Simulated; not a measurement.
A vibration from a frozen displacement in Ti₃Al₅

All numbers below come from DFT PBEsol, scalar-relativistic, plane waves, PAW. The runs took a 420 eV cutoff, a Γ-centred 10×10×6 mesh and Gaussian smearing (0.15 eV). No spin polarisation. Energies are free energies at this smearing, counted from the undisturbed cell; pressure is positive in compression.

Reference structure (relaxed at this level; it needn't be the usual structure):

```
Ti Al
1.0
     3.88330    0.00000    0.00000
     0.00000    3.88330    0.00000
     0.00000    0.00000    8.29688
Ti Al
3 5
Direct
  0.00000 0.00000 0.50000
  0.50000 0.50000 0.00000
  0.50000 0.50000 0.50000
  0.00000 0.50000 0.25235
  0.00000 0.50000 0.74765
  0.50000 0.00000 0.25235
  0.50000 0.00000 0.74765
  0.00000 0.00000 0.00000
```

Every Ti atom is moved by x along the Cartesian unit vector (0.707, -0.707, 0.000); the cell and all other atoms stay fixed. The cell's volume is 125.12 Å³; the moved atoms weigh 143.601 u together and the others 134.908 u. Some rows repeat others by symmetry and weren't run.

| x (Å) | ΔE (meV/cell) | total force on the moved atoms along the move (eV/Å) | pressure (GPa) |
| --- | --- | --- | --- |
| -0.1000 | 91.04 | 1.8222 | 0.2682 |
| -0.0875 | 69.69 | 1.5940 | 0.2032 |
| -0.0750 | 51.20 | 1.3657 | 0.1467 |
| -0.0625 | 35.55 | 1.1379 | 0.0989 |
| -0.0500 | 22.75 | 0.9100 | 0.0598 |
| -0.0375 | 12.80 | 0.6825 | 0.0294 |
| -0.0250 | 5.69 | 0.4550 | 0.0076 |
| -0.0125 | 1.42 | 0.2274 | -0.0054 |
| 0.0000 | 0.00 | 0.0000 | -0.0098 |
| 0.0125 | 1.42 | -0.2274 | -0.0054 |
| 0.0250 | 5.69 | -0.4550 | 0.0076 |
| 0.0375 | 12.80 | -0.6825 | 0.0294 |
| 0.0500 | 22.75 | -0.9100 | 0.0598 |
| 0.0625 | 35.55 | -1.1379 | 0.0989 |
| 0.0750 | 51.20 | -1.3657 | 0.1467 |
| 0.0875 | 69.69 | -1.5940 | 0.2032 |
| 0.1000 | 91.04 | -1.8222 | 0.2682 |

Problem. What frequency belongs to this motion?

Solution. The force constant is k = −dF/dx = 18.192 eV/Å², from the parabola through x = -0.0125, 0 and 0.0125. In every cell the moved atoms swing against the rest, so the mass is μ = m₁m₂/(m₁ + m₂) = 69.559 u, and ν̃ = 521.5 cm⁻¹ × √(|k|/μ) = 267 cm⁻¹. The pattern needn't be a normal mode: ν̃² is then a weighted mean of the squared nonzero frequencies at the zone centre of this cell, so it lies between the lowest and the highest of them.

Problem. How far does the harmonic law reach?

Solution. At x = -0.100 Å, kx²/2 = 90.96 meV against the computed 91.04 meV (+0.1 %): the well is still close to harmonic there.

Problem. The pressure changes with x². What does that say about the frequency under compression?

Solution. With E = k(V)x²/2, k ∝ V^(−2γ) and x scaling with the cell as V^(1/3), P − P0 = −∂E/∂V = (2γ − 2/3) ΔE/V. At x = 0.0250 Å, V(P − P0) = 125.12 × 0.01741 / 160.2 eV = 13.59 meV and ΔE = 5.69 meV, so γ = 1/3 + V(P − P0)/(2ΔE) = 1.53. This is the Grüneisen parameter of the motion under uniform scaling of the cell: shrinking the cell evenly by 1 % in volume raises the frequency by about 1.53 %.

In a metal these slopes depend on the k mesh and the smearing.

The titanium sublattice sits in a stiff, nearly parabolic well. Because the titanium atoms move together, no Ti–Ti distance changes, and the restoring force reflects Ti–Al contacts, both head-on within the mixed layer and oblique between layers. Their stiffness probably combines Ti d–Al p hybridisation with short-range repulsion, though the force constant can't separate the two.

The symmetry of the cell makes opposite displacements equivalent, so odd terms in the energy vanish and contacts shortened on one side are offset by those lengthened on the other. Bond anharmonicity is therefore largely hidden in the energy curve but appears in the pressure: uniform compression shortens all contacts at once and stiffens the motion, hence the positive Grüneisen parameter of 1.53. A nearly harmonic well and a clear volume dependence are thus compatible.

Tetragonal symmetry gives the same harmonic force constant for any in-plane direction, but the positive curvature doesn't establish stability against other displacements or a different Ti/Al ordering.

Time and hardware: 9 of the runs behind this (PBEsol single point; inputs of 8 atoms) needed 7.4 to 13 s of wall time each (median 12 s), on 2 threads of Intel Xeon 6975P-C (Granite Rapids). Launch command: `dft run input.yaml --threads 2 --pin off --max-ram 5120MiB --backend cpu --events-out ev --progress --plain --runs-dir out`. The hosts were shared, and the program was a development build.
